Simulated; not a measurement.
**SiC (Moissanite 3C): single point with PBE**

**What was measured.**

“Insight into the structural, elastic and electronic properties of a new orthorhombic 6O-SiC polytype”, 2020, pmc:7200658 quotes, for a bulk crystal of SiC: band gap 2.4 eV (indirect).

SiC (Moissanite 3C):

```
Si C
1.0
     0.00000    2.17900    2.17900
     2.17900    0.00000    2.17900
     2.17900    2.17900    0.00000
Si C
1 1
Direct
  0.00000 0.00000 0.00000
  0.75000 0.75000 0.75000
```

```yaml
Program: an electronic-structure code
Task: single point
Functional: PBE
Potentials_or_basis: built-in PAW
Cutoff: "420 eV (not typed: the program's choice for these potentials)"
k_mesh: 10 × 10 × 10
Occupations: gaussian, width 0.02 eV
Spin: no spin polarisation
```

```
Pressure               : 3.3 GPa
Band gap on the k mesh : 1.36 eV, indirect (least direct gap 4.55 eV)
```

Levels at points of the mesh, in eV from the valence-band top:
```csv
k point,band 1,band 2,band 3,band 4,band 5,band 6,band 7,band 8
"(0.00, 0.00, 0.00)",-15.40,0.00,0.00,0.00,6.21,7.31,7.31,7.31
"(0.00, 0.00, -0.50)",-11.84,-8.53,-1.05,-1.05,5.43,7.23,7.23,10.04
"(0.00, -0.50, -0.50)",-10.38,-7.80,-3.19,-3.19,1.36,4.33,14.02,14.02
```

Wall time 1 s on 2 threads of Intel(R) Xeon(R) Processor @ 2.70GHz, on a shared host, peak memory 0.3 GiB.

Against the measured gap of SiC, 2.4 eV (indirect; quoted in “Insight into the structural, elastic and electronic properties of a new orthorhombic 6O-SiC polytype”, 2020, pmc:7200658), the calculated 1.36 eV is off by -1.04 eV. The value is that of PBE on a finite k mesh, which can miss the band edges, without temperature or zero-point motion. Semilocal functionals fall short of measured gaps as a rule.
